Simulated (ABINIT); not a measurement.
Write the native input for ABINIT 10.8.3 (patched build) that does the following.

```
Task                : equation of state
Functional          : PBE
Potentials or basis : JTH PAW PBE v2.0
Cutoff              : 626 eV
k mesh              : 7 × 7 × 7
Occupations         : fermi-dirac, width 0.05 eV
Spin                : no spin polarisation
Fine-grid cutoff    : 1224.51 eV
```

Crystal: TaF3.

```
Ta F
1.0
     3.90120    0.00000    0.00000
     0.00000    3.90120    0.00000
     0.00000    0.00000    3.90120
Ta F
1 3
Direct
  0.00000 0.00000 0.00000
  0.00000 0.00000 0.50000
  0.00000 0.50000 0.00000
  0.50000 0.00000 0.00000
```

One way to write it, as run:

run.abi

```
# Datasets: one volume each
ndtset 7
getwfk -1
scalecart1 3*0.9795861087
scalecart2 3*0.9864848297
scalecart3 3*0.9932883884
scalecart4 3*1.0000000000
scalecart5 3*1.0066227096
scalecart6 3*1.0131594038
scalecart7 3*1.0196128224

# Pseudopotentials
pp_dirpath "./"
pseudos "Ta.GGA_PBE-JTH.xml, F.GGA_PBE-JTH.xml"

# Structure
acell 3*1.0 Angstrom
rprim
     3.9012000000     0.0000000000     0.0000000000
     0.0000000000     3.9012000000     0.0000000000
     0.0000000000     0.0000000000     3.9012000000
ntypat 2
znucl 73 9
natom 4
typat 1 2 2 2
xred
     0.0000000000     0.0000000000     0.0000000000
     0.0000000000     0.0000000000     0.5000000000
     0.0000000000     0.5000000000     0.0000000000
     0.5000000000     0.0000000000     0.0000000000

# Plane-wave basis
ecut 23.0
pawecutdg 45.0
pawxcdev 0
pawovlp 30

# k points
kptopt 1
ngkpt 7 7 7
nshiftk 1
shiftk 0.0 0.0 0.0

# Exchange and correlation
ixc 11

# Bands and occupations
nband 21
occopt 3
tsmear 0.05 eV

# SCF cycle
nstep 100
tolvrs 1.0e-9

# Output
iomode 3
prtwf 1
prtden 0
prteig 0
prtebands 0
enunit 1
```

Potentials or basis: JTH PAW PBE v2.0.

Launch:

```bash
$ abinit run.abi > log 2>&1
```

Results of the run:

| Item | Value |
| --- | --- |
| Equilibrium volume | outside the volumes run |

Caveat: the atomic spheres overlap.

It took 3 min on 1 thread of Arm Neoverse V2, with other jobs on the host, peak memory 0.17 GiB.
